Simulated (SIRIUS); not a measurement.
# Ti3Sn (P6_3/mmc) in SIRIUS: equation of state, part 4 of 4

SIRIUS 7.12.0.

## Step 7: Equation of state, PBEsol, 19.08 Å³/atom (volume scaled by 1.06)

The input, sirius.json:

```json
{
  "control": {
    "processing_unit": "cpu",
    "std_evp_solver_name": "lapack",
    "gen_evp_solver_name": "lapack",
    "verbosity": 2,
    "print_forces": false,
    "ortho_rf": true,
    "use_second_variation": true,
    "rmt_max": 3.0,
    "num_bands_to_print": 24,
    "save_wf": true
  },
  "parameters": {
    "electronic_structure_method": "full_potential_lapwlo",
    "xc_functionals": ["XC_GGA_X_PBE_SOL", "XC_GGA_C_PBE_SOL"],
    "core_relativity": "dirac",
    "valence_relativity": "iora",
    "num_fv_states": 83,
    "smearing": "fermi_dirac",
    "smearing_width": 0.0018374661,
    "pw_cutoff": 20,
    "gk_cutoff": 3.67,
    "lmax_apw": 11,
    "lmax_rho": 8,
    "lmax_pot": 8,
    "num_mag_dims": 0,
    "auto_rmt": 0,
    "ngridk": [5, 5, 6],
    "shiftk": [0, 0, 0],
    "num_dft_iter": 80,
    "energy_tol": 1e-07,
    "density_tol": 1e-05,
    "use_symmetry": true
  },
  "settings": {"tol_ne": 1e-10},
  "iterative_solver": {"type": "exact"},
  "mixer": {"type": "anderson", "beta": 0.5, "max_history": 8},
  "unit_cell": {
    "lattice_vectors": [[11.3915273338, 0.0, 0.0], [-5.6957636669, 9.8653520589, 0.0], [0.0, 0.0, 9.1642361719]],
    "atom_types": ["Sn", "Ti"],
    "atom_files": {"Sn": "Sn.json", "Ti": "Ti.json"},
    "atoms": {
      "Sn": [[0.3333333333, 0.6666666667, 0.25], [0.6666666667, 0.3333333333, 0.75]],
      "Ti": [
        [0.835748995, 0.164251005, 0.25],
        [0.32850201, 0.164251005, 0.25],
        [0.835748995, 0.67149799, 0.25],
        [0.164251005, 0.835748995, 0.75],
        [0.67149799, 0.835748995, 0.75],
        [0.164251005, 0.32850201, 0.75]
      ]
    }
  }
}
```

The input, Sn.json:

```json
{
  "name": "tin",
  "symbol": "Sn",
  "number": 50,
  "mass": 118.71,
  "rmin": 1e-06,
  "rmt": 2.54,
  "nrmt": 800,
  "rinf": 17.22,
  "core": "1s2s2p3s3p3d",
  "valence": [
    {"basis": [{"enu": 0.08, "dme": 0, "n": 0, "auto": 0}, {"enu": 0.08, "dme": 1, "n": 0, "auto": 0}]},
    {"l": 0, "n": 1, "basis": [{"enu": 0.103, "dme": 0, "n": 0, "auto": 0}]},
    {"l": 1, "n": 2, "basis": [{"enu": 0.18, "dme": 0, "n": 0, "auto": 0}]},
    {"l": 2, "n": 3, "basis": [{"enu": 0.18, "dme": 0, "n": 0, "auto": 0}]},
    {"l": 3, "n": 4, "basis": [{"enu": 0.18, "dme": 0, "n": 0, "auto": 0}]}
  ],
  "lo": [
    {"l": 0, "basis": [{"enu": 0.103, "dme": 0, "n": 0, "auto": 0}, {"enu": 0.103, "dme": 1, "n": 0, "auto": 0}]},
    {
      "l": 0,
      "basis": [{"enu": -4.5745, "dme": 0, "n": 4, "auto": 1}, {"enu": -4.5745, "dme": 1, "n": 4, "auto": 1}]
    },
    {
      "l": 0,
      "basis": [{"enu": -4.5745, "dme": 1, "n": 4, "auto": 1}, {"enu": 0.103, "dme": 0, "n": 0, "auto": 0}]
    },
    {"l": 0, "basis": [{"enu": 0.103, "dme": 0, "n": 0, "auto": 0}, {"enu": 2.583, "dme": 0, "n": 0, "auto": 0}]},
    {"l": 1, "basis": [{"enu": 0.18, "dme": 0, "n": 0, "auto": 0}, {"enu": 0.18, "dme": 1, "n": 0, "auto": 0}]},
    {
      "l": 1,
      "basis": [{"enu": -2.9643, "dme": 0, "n": 4, "auto": 1}, {"enu": -2.9643, "dme": 1, "n": 4, "auto": 1}]
    },
    {
      "l": 1,
      "basis": [{"enu": -2.9643, "dme": 1, "n": 4, "auto": 1}, {"enu": 0.18, "dme": 0, "n": 0, "auto": 0}]
    },
    {"l": 1, "basis": [{"enu": 0.18, "dme": 0, "n": 0, "auto": 0}, {"enu": 3.032, "dme": 0, "n": 0, "auto": 0}]},
    {"l": 2, "basis": [{"enu": 0.18, "dme": 0, "n": 0, "auto": 0}, {"enu": 0.18, "dme": 1, "n": 0, "auto": 0}]},
    {
      "l": 2,
      "basis": [{"enu": -0.6316, "dme": 0, "n": 4, "auto": 1}, {"enu": -0.6316, "dme": 1, "n": 4, "auto": 1}]
    },
    {
      "l": 2,
      "basis": [{"enu": -0.6316, "dme": 1, "n": 4, "auto": 1}, {"enu": 0.18, "dme": 0, "n": 0, "auto": 0}]
    },
    {"l": 2, "basis": [{"enu": 0.18, "dme": 0, "n": 0, "auto": 0}, {"enu": 3.404, "dme": 0, "n": 0, "auto": 0}]},
    {"l": 3, "basis": [{"enu": 0.18, "dme": 0, "n": 0, "auto": 0}, {"enu": 0.18, "dme": 1, "n": 0, "auto": 0}]},
    {"l": 3, "basis": [{"enu": 0.18, "dme": 0, "n": 0, "auto": 0}, {"enu": 2.877, "dme": 0, "n": 0, "auto": 0}]}
  ],
  "free_atom": [... radial grid and density of the free atom, the start of the SCF ...]
}
```

The input, Ti.json:

```json
{
  "name": "titanium",
  "symbol": "Ti",
  "number": 22,
  "mass": 47.867,
  "rmin": 1e-06,
  "rmt": 2.4,
  "nrmt": 800,
  "rinf": 17.51,
  "core": "1s2s2p",
  "valence": [
    {"basis": [{"enu": 0.08, "dme": 0, "n": 0, "auto": 0}, {"enu": 0.08, "dme": 1, "n": 0, "auto": 0}]},
    {"l": 0, "n": 1, "basis": [{"enu": 0.18, "dme": 0, "n": 0, "auto": 0}]},
    {"l": 1, "n": 2, "basis": [{"enu": 0.18, "dme": 0, "n": 0, "auto": 0}]},
    {"l": 2, "n": 3, "basis": [{"enu": 0.18, "dme": 0, "n": 0, "auto": 0}]},
    {"l": 3, "n": 4, "basis": [{"enu": 0.18, "dme": 0, "n": 0, "auto": 0}]}
  ],
  "lo": [
    {"l": 0, "basis": [{"enu": 0.18, "dme": 0, "n": 0, "auto": 0}, {"enu": 0.18, "dme": 1, "n": 0, "auto": 0}]},
    {
      "l": 0,
      "basis": [{"enu": -1.9403, "dme": 0, "n": 3, "auto": 1}, {"enu": -1.9403, "dme": 1, "n": 3, "auto": 1}]
    },
    {
      "l": 0,
      "basis": [{"enu": -1.9403, "dme": 1, "n": 3, "auto": 1}, {"enu": 0.18, "dme": 0, "n": 0, "auto": 0}]
    },
    {"l": 0, "basis": [{"enu": 0.18, "dme": 0, "n": 0, "auto": 0}, {"enu": 2.9578, "dme": 0, "n": 0, "auto": 0}]},
    {"l": 1, "basis": [{"enu": 0.18, "dme": 0, "n": 0, "auto": 0}, {"enu": 0.18, "dme": 1, "n": 0, "auto": 0}]},
    {
      "l": 1,
      "basis": [{"enu": -1.0803, "dme": 0, "n": 3, "auto": 1}, {"enu": -1.0803, "dme": 1, "n": 3, "auto": 1}]
    },
    {
      "l": 1,
      "basis": [{"enu": -1.0803, "dme": 1, "n": 3, "auto": 1}, {"enu": 0.18, "dme": 0, "n": 0, "auto": 0}]
    },
    {"l": 1, "basis": [{"enu": 0.18, "dme": 0, "n": 0, "auto": 0}, {"enu": 3.3744, "dme": 0, "n": 0, "auto": 0}]},
    {"l": 2, "basis": [{"enu": 0.18, "dme": 0, "n": 0, "auto": 0}, {"enu": 0.18, "dme": 1, "n": 0, "auto": 0}]},
    {"l": 2, "basis": [{"enu": 0.18, "dme": 1, "n": 0, "auto": 0}, {"enu": 0.18, "dme": 2, "n": 0, "auto": 0}]},
    {"l": 2, "basis": [{"enu": 0.18, "dme": 0, "n": 0, "auto": 0}, {"enu": 2.8883, "dme": 0, "n": 0, "auto": 0}]},
    {"l": 3, "basis": [{"enu": 0.18, "dme": 0, "n": 0, "auto": 0}, {"enu": 0.18, "dme": 1, "n": 0, "auto": 0}]},
    {"l": 3, "basis": [{"enu": 0.18, "dme": 0, "n": 0, "auto": 0}, {"enu": 3.2008, "dme": 0, "n": 0, "auto": 0}]}
  ],
  "free_atom": [... radial grid and density of the free atom, the start of the SCF ...]
}
```

The input, sirius_start.json:

```json
{
  "control": {
    "processing_unit": "cpu",
    "std_evp_solver_name": "lapack",
    "gen_evp_solver_name": "lapack",
    "verbosity": 1,
    "print_forces": false,
    "ortho_rf": true,
    "use_second_variation": true,
    "rmt_max": 3.0,
    "num_bands_to_print": 24,
    "save_wf": false
  },
  "parameters": {
    "electronic_structure_method": "full_potential_lapwlo",
    "xc_functionals": ["XC_LDA_X", "XC_LDA_C_PW"],
    "core_relativity": "dirac",
    "valence_relativity": "iora",
    "num_fv_states": 83,
    "smearing": "fermi_dirac",
    "smearing_width": 0.0055123983,
    "pw_cutoff": 20,
    "gk_cutoff": 2.93,
    "lmax_apw": 11,
    "lmax_rho": 8,
    "lmax_pot": 8,
    "num_mag_dims": 0,
    "auto_rmt": 0,
    "ngridk": [2, 2, 2],
    "shiftk": [0, 0, 0],
    "num_dft_iter": 30,
    "energy_tol": 0.01,
    "density_tol": 0.05,
    "use_symmetry": true
  },
  "settings": {"tol_ne": 1e-10},
  "iterative_solver": {"type": "exact"},
  "mixer": {"type": "anderson", "beta": 0.5, "max_history": 8},
  "unit_cell": {
    "lattice_vectors": [[11.3915273338, 0.0, 0.0], [-5.6957636669, 9.8653520589, 0.0], [0.0, 0.0, 9.1642361719]],
    "atom_types": ["Sn", "Ti"],
    "atom_files": {"Sn": "Sn.json", "Ti": "Ti.json"},
    "atoms": {
      "Sn": [[0.3333333333, 0.6666666667, 0.25], [0.6666666667, 0.3333333333, 0.75]],
      "Ti": [
        [0.835748995, 0.164251005, 0.25],
        [0.32850201, 0.164251005, 0.25],
        [0.835748995, 0.67149799, 0.25],
        [0.164251005, 0.835748995, 0.75],
        [0.67149799, 0.835748995, 0.75],
        [0.164251005, 0.32850201, 0.75]
      ]
    }
  }
}
```

Run with:

```console
> OMP_NUM_THREADS=2 sirius.scf --input=sirius_start.json --output=start.json
> OMP_NUM_THREADS=2 sirius.scf --input=sirius.json --output=output.json --task=1
```

Run time: 9.2 min. Hardware: 2 threads of Arm Neoverse V1, shared host; peak memory 1.5 GiB.

Results (log left out):

| Item | Value |
| --- | --- |
| Free energy | -475383.4250 eV |
| Band gap on the k mesh | none (metal or under the smearing width) |
| All electrons inside the program's atomic spheres | Sn 48.17; Ti 20.28 (radii Sn 2.54, Ti 2.4 bohr) |

## Step 8: Equation of state, PBEsol

Potentials or basis: all-electron FP-LAPW, apw+lo standard.

This step only gathers the single runs of the series.

Results:

* Equilibrium volume: 17.36 Å³/atom
* Bulk modulus at fixed shape and positions: 128 GPa
* Pressure derivative of the bulk modulus: 4.4

Energy against volume, from the lowest point:
```csv
volume (Å³/atom),energy (meV/atom)
16.917,4.53
17.277,0.00
17.637,1.69
17.997,8.70
18.357,20.68
18.717,37.10
19.077,57.34
```

Caveat: the cell was scaled at fixed shape and fractional positions, which overstates the stiffness of a crystal with free parameters, most of all of layers and chains.
